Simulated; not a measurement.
## Bands of LaMg2

```xyz
6
Lattice="0.0000 4.3935 4.3935 4.3935 0.0000 4.3935 4.3935 4.3935 0.0000" Properties=species:S:1:pos:R:3 pbc="T T T"
La    4.3935    4.3935    4.3935
La    6.5903    6.5903    6.5903
Mg    1.0984    1.0984    1.0984
Mg    1.0984    3.2951    3.2951
Mg    3.2951    3.2951    1.0984
Mg    3.2951    1.0984    3.2951
```

Atom numbers follow the list: La1, La2, Mg3, Mg4, Mg5, Mg6.

Conventional cell: a = 8.787 Å, b = 8.787 Å, c = 8.787 Å, α = 90.00°, β = 90.00°, γ = 90.00°. La (atom 1) has 12 Mg at 3.64 Å and 4 La at 3.80 Å as nearest neighbours. Around Mg (atom 3) lie 6 Mg at 3.11 Å.

The cell is COD entry 1538204, as deposited and not checked against the literature; nothing was relaxed.

No spin–orbit coupling, which matters for the heavy atoms here.

Method: DFT, PBE, all-electron LAPW, scalar-relativistic.

Settings: a Γ-centred 6×6×6 k mesh, Fermi–Dirac smearing of 0.05 eV, basis error target 1 meV/atom, no spin polarisation.

Points in fractions of the reciprocal vectors of this cell: Γ (0, 0, 0), X (0.5, 0, 0.5), U (0.625, 0.25, 0.625), K (0.375, 0.375, 0.75), L (0.5, 0.5, 0.5), W (0.5, 0.25, 0.75). The path joins them by straight lines in the order Γ–X–U–K–Γ–L–W–X; legs that retrace an earlier one aren't tabulated. Energies are in eV from the Fermi level.

Q: List the levels at U between -14 and 1 eV.

A: -3.99, -3.72, -2.38, -1.54, -1.15, -0.24, 0.02, 0.46, 0.59, 0.66, 0.88.

Q: List the levels at W between -14 and 1 eV.

A: -3.84 (×2), -2.12 (×2), -0.67 (×2), 0.41 (×2), 0.58 (×2).

Q: List the levels at L between -14 and 1 eV.

A: -4.33, -3.74, -1.79 (×2), -0.98, -0.34 (×2), 0.05, 0.62 (×2).

Q: What is the band gap?

A: none: bands cross the Fermi level, a metal.

Run time: the run behind this (6 atoms in its input) took 21 s (wall time) on 2 threads (processor not recorded). The program was a development build.
